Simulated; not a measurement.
## CaTiO₃ at several levels of theory

One geometry, relaxed with PBE, and single points on it; plane waves with PAW potentials, scalar-relativistic unless the row names spin-orbit coupling. Collinear spin, which adds to the cost, in r2SCAN, PBE+U (no moment survived); no spin polarisation in PBE, PBEsol. +U rows take U_eff Ti 4.00 eV on the d shells. Meshes are on the primitive cell of 5 atoms. Gaps are the least over mesh and band path; pressure is positive in compression. Smearing is Gaussian, 0.02 eV.

```xyz
5
Lattice="2.7451 -2.7450 0.0000 2.7451 2.7450 0.0000 0.0000 0.0000 3.8821" Properties=species:S:1:pos:R:3 pbc="T T T"
Ca    2.7451    0.0000    0.0000
Ti    0.0000    0.0000    1.9411
O     0.0000    0.0000    0.0000
O     1.3726    1.3725    1.9411
O     1.3726   -1.3725    1.9411
```

```
 level cutoff (eV) k mesh gap (eV) pressure (GPa) rough cost with bands (core-min)
   PBE          420   8×8×8      1.89             0.0                               0.6
r2SCAN          500   8×8×8      2.28            -4.3                               1.4
 PBE+U          420   8×8×8      2.38             1.6                                 1
PBEsol          420   8×8×8      1.84            -5.7                               0.6
```

Symmetry holds off the tilts and polar distortions that many cubic perovskites undergo.